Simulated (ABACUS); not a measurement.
# SnPt (P6_3/mmc) in ABACUS: a series of runs, part 2 of 2

ABACUS 3.10.1. Earlier steps stand in the parts before.

## (3) Single point, PBE

INPUT

```
INPUT_PARAMETERS
suffix              SnPt
calculation         scf
basis_type          pw
pseudo_dir          ./
symmetry            1
dft_functional      pbe
ecutwfc             40
pseudo_rcut         10
nspin               1
nbands              36
ks_solver           dav
smearing_method     fd
smearing_sigma      0.00367493
scf_thr             1e-08
scf_nmax            100
mixing_type         broyden
mixing_beta         0.7
cal_force           1
cal_stress          1
ecutrho             320
kpar                4
```

STRU

```
ATOMIC_SPECIES
Pt 195.0840 pt_pbe_v1.4.uspp.F.UPF
Sn 118.7100 sn_pbe_v1.4.uspp.F.UPF

LATTICE_CONSTANT
1.8897261246

LATTICE_VECTORS
4.1014000000 0.0000000000 0.0000000000
-2.0507000000 3.5519165911 0.0000000000
0.0000000000 0.0000000000 5.4405000000

ATOMIC_POSITIONS
Direct

Pt
0.0
2
0.0000000000 0.0000000000 0.5000000000 1 1 1
0.0000000000 0.0000000000 0.0000000000 1 1 1

Sn
0.0
2
0.6666666667 0.3333333333 0.7500000000 1 1 1
0.3333333333 0.6666666667 0.2500000000 1 1 1
```

KPT

```
K_POINTS
0
Gamma
6 6 4 0 0 0
```

Potentials or basis: GBRV ultrasoft 1.5 PBE, plane waves.

Command:

```console
OMP_NUM_THREADS=1 mpirun -np 4 abacus > log
```

running log:

```text
ABACUS v3.10.1

               Atomic-orbital Based Ab-initio Computation at UStc

 ------------------------------------------------------------------------------------

 READING GENERAL INFORMATION
                           global_out_dir = OUT.SnPt/
                           global_in_card = INPUT
                               pseudo_dir = ./
                              orbital_dir =
                                    DSIZE = 4
                                    GSIZE = 1
[... 5 lines left out ...]

 READING ATOM TYPE 1
                               atom label = Pt
                      L=0, number of zeta = 1
                      L=1, number of zeta = 1
                      L=2, number of zeta = 1
             number of atom for this type = 2

 READING ATOM TYPE 2
                               atom label = Sn
                      L=0, number of zeta = 1
                      L=1, number of zeta = 1
                      L=2, number of zeta = 1
             number of atom for this type = 2

                        TOTAL ATOM NUMBER = 4
DIRECT COORDINATES
    atom                   x                   y                   z     mag                  vx                  vy                  vz
taud_Pt1            0.0000000000        0.0000000000        0.5000000000  0.0000        0.0000000000        0.0000000000        0.0000000000
[... 367 lines left out ...]
 E_Harris       -740.0236375871      -10068.5381258715
 E_band         -15.8961106294       -216.2776805987
 E_one_elec     -186.2278135966      -2533.7593909952
 E_Hartree      140.3868824071       1910.0615251922
 E_xc           -200.1951623877      -2723.7949205081
 E_Ewald        -493.9862348166      -6721.0275270717
 E_entropy(-TS) -0.0012580544        -0.0171167081
 E_descf        0.0000000000         0.0000000000
 E_exx          0.0000000000         0.0000000000
 E_Fermi        1.1895686098         16.1849112555
----------------------------------------------------------

 charge density convergence is achieved
 final etot is -10068.53743 eV
 EFERMI = 16.184911255 eV

 STATE ENERGY(eV) AND OCCUPATIONS    NSPIN == 1
 1/6 kpoint (Cartesian) = 0.0000 0.0000 0.0000 (2247 pws)
       1       -37.0525      0.0138889
       2       -36.7984      0.0138889
       3       -36.7984      0.0138889
       4       -36.7682      0.0138889
       5       -36.7682      0.0138889
       6       -36.7417      0.0138889
[... 218 lines left out ...]
      35        20.3029    2.83804e-37
      36        22.4031    1.62773e-55

------------------------------------------------------------------------------------------
 TOTAL-FORCE (eV/Angstrom)
------------------------------------------------------------------------------------------
                       Pt1         0.0000000000         0.0000000000         0.0000000000
                       Pt2         0.0000000000         0.0000000000         0.0000000000
                       Sn1         0.0000000000         0.0000000000         0.0000000000
                       Sn2         0.0000000000         0.0000000000         0.0000000000
------------------------------------------------------------------------------------------

----------------------------------------------------------------
 TOTAL-STRESS (KBAR)
----------------------------------------------------------------
        69.9341450209         0.0000000000         0.0000000000
        -0.0000000000        69.9341450201        -0.0000000000
        -0.0000000000        -0.0000000000        70.5646278761
----------------------------------------------------------------
 TOTAL-PRESSURE: 70.144306 KBAR

 --------------------------------------------
 !FINAL_ETOT_IS -10068.5374300907806173 eV
 --------------------------------------------
```

stdout:

```text
ABACUS v3.10.1

               Atomic-orbital Based Ab-initio Computation at UStc

%%%%%%%%%%%%%%%%%%%%%%%%%%%%%%%%%%%%%%%%%%%%%%%%%%%%%%%%%%%%%%%%%%%%%%%%%%%%%%%%%%%%%%%%%%%%%%%%%%%%%%%%%
 Warning: the number of valence electrons in pseudopotential > 10 for Pt: [Xe] 4f14 5d9 6s1
[... 37 lines left out ...]
 TOTAL-STRESS (KBAR)
----------------------------------------------------------------
        69.9341450209         0.0000000000         0.0000000000
        -0.0000000000        69.9341450201        -0.0000000000
        -0.0000000000        -0.0000000000        70.5646278761
----------------------------------------------------------------
 TOTAL-PRESSURE: 70.144306 KBAR
```

What came out:

```yaml
Free_energy: -10068.5374 eV
Pressure: 7.0 GPa
Band_gap_on_the_k_mesh: none (metal or under the smearing width)
```

Caveat: there are fewer bands than atomic start orbitals, so a level may be missed at k points of high symmetry. Spin-orbit coupling is left out, which matters for the levels of Pt.

## (4) Single point, PBE

INPUT: that of step 3 with these lines changed.

```diff
@@ -7,6 +7,6 @@
 dft_functional      pbe
-ecutwfc             40
-pseudo_rcut         10
+ecutwfc             84
+pseudo_rcut         7
 nspin               1
-nbands              36
+nbands              39
 ks_solver           dav
@@ -20,3 +20,2 @@
 cal_stress          1
-ecutrho             320
 kpar                4
```

STRU: that of step 3 with these lines changed.

```diff
@@ -1,4 +1,4 @@
 ATOMIC_SPECIES
-Pt 195.0840 pt_pbe_v1.4.uspp.F.UPF
-Sn 118.7100 sn_pbe_v1.4.uspp.F.UPF
+Pt 195.0840 Pt.upf
+Sn 118.7100 Sn.upf
```

KPT is that of step 3.

Potentials or basis: PseudoDojo NC SR 0.4.1 PBE standard, plane waves.

Command:

```console
OMP_NUM_THREADS=1 mpirun -np 4 abacus > log
```

The run converged. Its results:

| Quantity | Value |
| --- | --- |
| Free energy | -11398.2310 eV |
| Pressure | 8.0 GPa |
| Band gap on the k mesh | none (metal or under the smearing width) |

Stress tensor (GPa, compression positive):
```
8.02 0.00 0.00
0.00 8.02 0.00
0.00 0.00 7.87
```

Levels at points of the mesh, in eV from the Fermi level:
```tsv
k point	band 29	band 30	band 31	band 32	band 33	band 34	band 35	band 36
(0.00, 0.00, 0.00)	-1.94	-1.94	1.26	1.81	1.81	3.85	4.85	5.36
(0.50, 0.50, 0.00)	-2.10	-1.98	-1.92	-1.82	-1.46	1.11	2.70	5.24
(0.00, 0.00, 0.50)	-3.41	-3.41	1.06	1.06	4.15	4.15	4.15	4.15
(0.50, 0.50, 0.50)	-2.98	-2.98	-2.60	-2.60	1.69	1.69	3.50	3.50
```

## (5) Summary

| potentials or basis | cutoff (eV) | radial cutoff of the potentials (pseudo_rcut) | gap on the mesh (eV) | pressure (GPa) |
| --- | --- | --- | --- | --- |
| unnamed-code NC PBE, plane waves | 1143 | 7 bohr | none | 7.8 |
| GBRV ultrasoft 1.5 PBE, plane waves | 544 | 10 bohr | none | 7.0 |
| PseudoDojo NC SR 0.4.1 PBE standard, plane waves | 1143 | 7 bohr | none | 8.0 |

Alike in all rows: task single point; level PBE; no spin polarisation; cell as given; k mesh 6 × 6 × 4; smearing fermi-dirac 0.05 eV.

Caveats: there are fewer bands than atomic start orbitals, so a level may be missed at k points of high symmetry (some runs).

Total energies depend on the potentials used, so only differences within one code and one set of settings carry meaning.
